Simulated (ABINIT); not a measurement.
A calculation with ABINIT 10.8.3 (patched build) of SnAu (Yuanjiangite) (native input, structure typed inline):

The input run.abi:

```
pp_dirpath "./"
pseudos "Au.GGA_PBE-JTH.xml, Sn.GGA_PBE-JTH.xml"

acell 8.1522785016 8.1522785016 10.4161703989
rprim
     1.0000000000     0.0000000000     0.0000000000
    -0.5000000000     0.8660254038     0.0000000000
     0.0000000000     0.0000000000     1.0000000000
ntypat 2
znucl 79 50
natom 4
typat 1 1 2 2
xred
     0.0000000000     0.0000000000     0.5000000000
     0.0000000000     0.0000000000     0.0000000000
     0.6666666667     0.3333333333     0.7500000000
     0.3333333333     0.6666666667     0.2500000000

ecut 598.650497 eV
pawecutdg 44.0

kptopt 1
ngkpt 7 7 5
nshiftk 1
shiftk 0.0 0.0 0.0

ixc 11

nband 30
occopt 3
tsmear 0.05 eV

nstep 100
tolvrs 1.0e-9

iomode 3
prtwf 0
prtden 0
prteig 0
prtebands 0
enunit 1
```

Potentials or basis: JTH PAW PBE v2.0.

Launch:

```console
$ abinit run.abi > log 2>&1
```

Write the same calculation in another form: ASE script, structure typed inline.

As run:

The input run.py:

```python
import json, os
import numpy as np
from ase.units import GPa
from ase.calculators.abinit import Abinit, AbinitProfile
from ase import Atoms

atoms = Atoms(['Au', 'Au', 'Sn', 'Sn'],
              cell=[[4.314, 0.0, 0.0], [-2.157, 3.7360335919, 0.0], [0.0, 0.0, 5.512]],
              scaled_positions=[[0.0, 0.0, 0.5], [0.0, 0.0, 0.0], [0.6666666667, 0.3333333333, 0.75], [0.3333333333, 0.6666666667, 0.25]],
              pbc=True)

profile = AbinitProfile(command='abinit', pp_paths=[os.path.abspath('pseudos')])
params = dict(
    pps='pawxml', xc='PBE',
    ecut=598.6505,
    pawecutdg=1197.301,
    kptopt=1,
    ngkpt=[7, 7, 5],
    nshiftk=1,
    shiftk=[0.0, 0.0, 0.0],
    ixc=11,
    nband=30,
    occopt=3,
    tsmear=0.05,
    nstep=100,
    tolvrs=1e-09,
    prtwf=0,
    prtden=0,
)

atoms.calc = Abinit(profile=profile, directory='run', **params)
energy = atoms.get_potential_energy()
forces = atoms.get_forces()
stress = atoms.get_stress()
print(f'energy {energy:.6f} eV')
print('forces (eV/A)')
print(np.round(forces, 5))
print('stress (GPa, Voigt, tension positive)', np.round(stress / GPa, 4))
json.dump(dict(energy=energy, forces=forces.tolist(), stress=stress.tolist(), cell=atoms.cell.tolist(), frac=atoms.get_scaled_positions(wrap=False).tolist()), open('results.json', 'w'))
```

Potentials or basis: JTH PAW PBE v2.0.

Command:

```sh
$ python run.py
```

Both were run:

|  | native input, structure typed inline | ASE script, structure typed inline |
| --- | --- | --- |
| Pressure | 6.6 GPa | 6.6 GPa |
| Band gap on the k mesh | none (metal or under the smearing width) | none (metal or under the smearing width) |
| Valence electrons inside the program's atomic spheres | Au 9.59; Sn 11.91 | Au 9.59; Sn 11.91 |

Keys that steer only the numerical path or the files written may differ.

Time and hardware: two timed runs behind this (PBE single point; inputs of 4 atoms) took 3.7 min of wall time each, on one thread of Arm Neoverse V1. The hosts were shared with other jobs, which can slow a run.
